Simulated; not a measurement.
# Fe: the effect of functional

Crystal: Fe.

```
CELL_PARAMETERS angstrom
-1.44300 1.44300 1.44300
1.44300 -1.44300 1.44300
1.44300 1.44300 -1.44300
ATOMIC_POSITIONS crystal
Fe 0.00000 0.00000 0.00000
```

Alike in all runs:

```yaml
Program: an electronic-structure code
Task: band structure
Potentials_or_basis: all-electron LAPW, scalar-relativistic
Cutoff: 303 eV (chosen from the basis error)
Basis_error_allowed: 0.001 eV/atom
k_mesh: 13 × 13 × 13
Occupations: fermi-dirac, width 0.05 eV
Spin: collinear spin, ferromagnetic start
Starting_moments: "[3.0] μB"
```

One run gave: pressure -4.0 GPa; moment 2.65 μB. Which functional did it use?
A. r2SCAN
B. PBEsol
C. LDA

A.

```tsv
functional	pressure (GPa)	moment (μB)
PBEsol	-18.1	2.25
LDA	-26.1	2.20
r2SCAN	-4.0	2.65
```

Runs at the PBE level aren't shown here.

Time and hardware: 3 timed runs behind this needed 7.5 to 14 s of wall time each, on 2 threads of Arm Neoverse V2. The hosts were shared, so the times are rough. The program was a development build.
